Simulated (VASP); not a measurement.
A run of VASP 6.6.1 is set up as follows.

INCAR

```
ALGO     = Normal         # electronic algorithm
EDIFF    = 1E-6           # SCF threshold, eV
EDIFFG   = -0.005         # ionic threshold
ENCUT    = 600            # plane-wave cutoff, eV
GGA      = PS             # functional
IBRION   = 2              # ionic algorithm
ISIF     = 3              # what is computed and relaxed
ISMEAR   = -1             # smearing method
LASPH    = T              # aspherical terms in the spheres
LCHARG   = F              # write CHGCAR
LREAL    = F              # projectors in reciprocal space
LWAVE    = F              # write WAVECAR
NELM     = 100            # most SCF steps
NSW      = 60             # ionic steps
PREC     = Accurate       # precision mode
SIGMA    = 0.05           # smearing width, eV
```

Contents of KPOINTS:

```
k-points
0
Gamma
  7 7 4
```

The input POSCAR:

```
MgTe
1.0
    4.5200000000      0.0000000000      0.0000000000
   -2.2600000000      3.9144348251      0.0000000000
    0.0000000000      0.0000000000      7.3300000000
Te Mg
2 2
Direct
    0.6666666667      0.3333333333      0.8850000000
    0.3333333333      0.6666666667      0.3850000000
    0.6666666667      0.3333333333      0.5000000000
    0.3333333333      0.6666666667      0.0000000000
```

Potentials or basis: VASP PAW PBE potentials, release 64 (Te, Mg).

Command:

```sh
$ cat potpaw_PBE.64/Te/POTCAR potpaw_PBE.64/Mg/POTCAR > POTCAR
$ mpirun -np 1 vasp_std > vasp.out
```

Problem. What does it give for the band gap on the k mesh?

Solution. 2.39 eV, direct.

Problem. Predict the space group after relaxing (to 0.05 Å).

Solution. P6_3mc (No. 186).

The path:
| step | energy change (eV) | largest force (eV/Å) | pressure (GPa) | volume (Å³) |
| --- | --- | --- | --- | --- |
| 1 | 0.0000 | 0.2272 | 1.20 | 129.69 |
| 2 | -0.0242 | 0.0564 | -0.18 | 134.28 |
| 3 | -0.0244 | 0.0682 | -0.09 | 133.95 |
| 4 | -0.0252 | 0.0423 | -0.02 | 133.67 |
| 5 | -0.0256 | 0.0141 | 0.06 | 133.39 |
| 6 | -0.0264 | 0.0135 | 0.04 | 133.48 |
| 7 | -0.0274 | 0.0095 | -0.02 | 133.74 |
| 8 | -0.0274 | 0.0095 | -0.03 | 133.75 |
| 9 | -0.0274 | 0.0019 | 0.01 | 133.59 |

Caveat: the PAW data sets were made with another functional, which shifts forces and pressure a little; spin-orbit coupling is left out, which moves the levels of the heavy elements. A hybrid or GW would open this gap; PBEsol tends to underestimate it.

Time and hardware: the PBEsol cell relaxation behind this (4 atoms in its input) needed 3 min of wall time on one MPI rank of Intel Xeon Platinum 8259CL (Skylake/Cascade Lake). The host was shared with other jobs, which can slow a run.
